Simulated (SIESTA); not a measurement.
AgAu under changes of volume

One of the cells (17.522 Å³/atom); the others are scaled copies at fixed shape and fractional positions:

```xyz
2
Lattice="2.9352 0.0000 0.0000 -1.4676 2.5419 0.0000 0.0000 0.0000 4.6969" Properties=species:S:1:pos:R:3 pbc="T T T"
Au    1.4676    0.8473    0.0000
Ag    0.0000    0.0000    2.3485
```

The cell comes from a database or a generator and needn't be the stable form of this composition.

- Program: SIESTA 5.4.2
- Functional: LDA
- Potentials or basis: PseudoDojo 0.4 standard (LDA files)
- Basis: DZP (energy shift 0.003 Ry; two zetas on semicore shells)
- Grid cutoff: 800 Ry
- Energy shift: 0.003 Ry
- k mesh: 10 × 10 × 6
- Occupations: fermi-dirac, width 0.05 eV
- Spin: no spin polarisation

| volume (Å³/atom) | energy over the lowest point (meV/atom) | pressure (GPa) |
| --- | --- | --- |
| 16.470 | 0.00 | -0.4 |
| 16.821 | ? | ? |
| 17.171 | 15.38 | -6.3 |
| 17.522 | 31.82 | -8.7 |
| 17.872 | 53.23 | -10.8 |
| 18.223 | 79.00 | -12.7 |
| 18.573 | 108.46 | -14.3 |

Q: What does the run at 16.821 Å³/atom give?

A: Energy over the lowest point 4.50 meV/atom; pressure -3.6 GPa.

Worked out: A Birch-Murnaghan fit of order 3 (a polynomial in V^(-2/3)) to the other rows has its minimum at 16.42 Å³/atom, just outside them, with B0 = V·E''(V) = 158 GPa and B' = 5.0 at fixed shape and positions, which overstates the stiffness. It gives 4.51 meV/atom at 16.821 Å³/atom, against the run's 4.50, and -dE/dV = -3.6 GPa, against -3.6.

Energies are extrapolated to zero smearing.

Caveats: short orbitals over semicore shells can move pressures by several GPa; the basis of atomic orbitals isn't converged, which shifts pressures, moduli and gaps.

Time and hardware: 7 timed runs behind this (LDA single point; inputs of 2 atoms) needed 40 to 44 s of wall time each (median 41 s), on one thread of Arm Neoverse V1. Launch command of the longest: `siesta < AgAu.fdf > AgAu.out 2>&1`. The hosts were shared with other jobs, which can slow a run.
